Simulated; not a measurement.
The cell is CsTe2O6 (R-3m) from a database structure; cell and atoms were relaxed with r2SCAN. The symmetry is R-3m (No. 166, trigonal); conventional cell a = 7.317 Å, c = 18.371 Å, 15.77 Å³ an atom. Cs has 18 O at 3.20–3.90 Å; Te has 6 O at 1.90–1.95 Å; Te has 6 O at 2.10 Å; O has 2 Te at 1.95 Å and 3 Cs at 3.21–3.90 Å; O has 2 Te at 1.90–2.10 Å and 3 Cs at 3.20–3.70 Å.

```
CELL_PARAMETERS angstrom
3.65862 2.11231 6.12353
-3.65862 2.11231 6.12353
0.00000 -4.22461 6.12353
ATOMIC_POSITIONS crystal
Cs 0.87731 0.87731 0.87731
Cs 0.12269 0.12269 0.12269
Te 0.50000 0.00000 0.50000
Te 0.50000 0.50000 0.00000
Te 0.50000 0.50000 0.50000
Te 0.00000 0.50000 0.50000
O 0.57482 0.18487 0.18487
O 0.83777 0.42895 0.42895
O 0.81513 0.42518 0.81513
O 0.18487 0.57482 0.18487
O 0.42895 0.42895 0.83777
O 0.42518 0.81513 0.81513
O 0.42895 0.83777 0.42895
O 0.57105 0.16223 0.57105
O 0.81513 0.81513 0.42518
O 0.57105 0.57105 0.16223
O 0.16223 0.57105 0.57105
O 0.18487 0.18487 0.57482
```

3 runs of the program on this cell differ in the functional (and in the settings that go with it). Levels are in eV from each run's valence top; v1 is the last filled band, c1 the first empty one.

Run A, mean stress -1.4 GPa (compression positive):

| point | v5 | v3 | v1 | c1 | c2 | c3 |
| --- | --- | --- | --- | --- | --- | --- |
| Γ | -3.17 | -2.64 | -1.90 | 3.86 | 4.97 | 4.97 |
| T | -2.99 | -2.44 | -0.02 | 2.16 | 4.42 | 4.42 |
| H₂ | -2.75 | -2.42 | -0.02 | 3.12 | 3.47 | 3.69 |
| L | -2.86 | -2.57 | -0.27 | 3.19 | 3.86 | 4.81 |

Run B, mean stress +5.5 GPa (compression positive):

| point | v5 | v3 | v1 | c1 | c2 | c3 |
| --- | --- | --- | --- | --- | --- | --- |
| Γ | -2.24 | -1.70 | -1.60 | 2.35 | 3.38 | 3.38 |
| T | -2.12 | -1.55 | 0.00 | 0.79 | 2.78 | 2.78 |
| H₂ | -1.84 | -1.51 | -0.04 | 1.60 | 1.93 | 2.11 |
| L | -1.95 | -1.64 | -0.25 | 1.72 | 2.24 | 3.04 |

Run C, mean stress 0.0 GPa (compression positive):

| point | v5 | v3 | v1 | c1 | c2 | c3 |
| --- | --- | --- | --- | --- | --- | --- |
| Γ | -2.61 | -2.07 | -1.70 | 2.57 | 3.70 | 3.70 |
| T | -2.48 | -1.90 | -0.01 | 0.97 | 3.05 | 3.05 |
| H₂ | -2.21 | -1.87 | -0.02 | 1.82 | 2.17 | 2.38 |
| L | -2.31 | -2.00 | -0.25 | 1.93 | 2.50 | 3.35 |

**Question.** Match the runs to PBE, r2SCAN, PBE0.

**Answer.** A is PBE0, B is PBE, C is r2SCAN. In order of the gap: PBE 0.79, r2SCAN 0.97, PBE0 2.16 eV. The stress vanishes for r2SCAN, which relaxed the cell.

The values are computed, spin-unpolarised, and not measurements.

No spin-orbit coupling is included; it can move band edges with weight on the heavy atoms by tenths of an eV.

The stress of a hybrid is loosely converged in these runs.

Wall times with 18 atoms in the input: r2SCAN single point, 8.5 s; PBE band structure, 12 s; PBE relaxation, 18 s; r2SCAN relaxation, 19 s; PBE0 single point, 2.3 min. They ran on one NVIDIA H100 GPU, with 4 threads of AMD EPYC 7R13 (Zen 3). Each time covers all that its run computed. The hosts were shared, and the program was a development build.
